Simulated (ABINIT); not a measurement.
Runs of ABINIT 10.8.3 (patched build) on LuSb. The structure is cubic, space group Fm-3m (No. 225). Conventional cell: a = 6.079 Å, b = 6.079 Å, c = 6.079 Å, α = 90.00°, β = 90.00°, γ = 90.00°. Around Lu (site symmetry m-3m) lie 6 Sb at 3.04 Å. Sb (site symmetry m-3m) is surrounded by 6 Lu at 3.04 Å. The cell is a database's computed one.

| task | level | potentials or basis | k mesh | mesh quality | gap on the mesh (eV) | pressure (GPa) |
| --- | --- | --- | --- | --- | --- | --- |
| single point | LDA | JTH PAW LDA v2.0 | 3 × 3 × 3 | coarse | none | -4.9 |
| single point | PBE | JTH PAW PBE v2.0 | 10 × 10 × 10 | not flagged | none | (b) |
| band structure | BLYP | JTH PAW PBE v2.0 | 8 × 8 × 8 | not flagged | none | 3.4 |
| single point | PBE | JTH PAW PBE v2.0 | 3 × 3 × 3 | coarse | none | (a) |
| band structure | SOGGA | JTH PAW PBE v2.0 | 8 × 8 × 8 | not flagged | none | -3.5 |

Alike in all rows: no spin polarisation; cell as given; cutoff (eV) 626; smearing fermi-dirac 0.05 eV.

Fill in the values left out.

(a) 0.2; (b) 0.0.

Caveats: some runs use coarse meshes; the PAW data sets were made with another functional, which shifts forces and pressure a little (some runs); spin-orbit coupling is left out, which moves the levels of the heavy elements (some runs).

A k mesh can miss the band edges, and the runs leave out spin-orbit coupling on Lu, Sb.

A gap of «none» marks a metal or a gap under the smearing width.

Wall-clock times with 2 atoms in the input: LDA single point, 24 s; PBE single point (2 runs), 22 s to 3 min each; SOGGA band structure, 4.5 min; BLYP band structure, 5.8 min. They ran on one thread of Arm Neoverse V1. Launch command: `abinit run.abi > log 2>&1`. This isn't a like-for-like benchmark. The hosts were shared with other jobs.
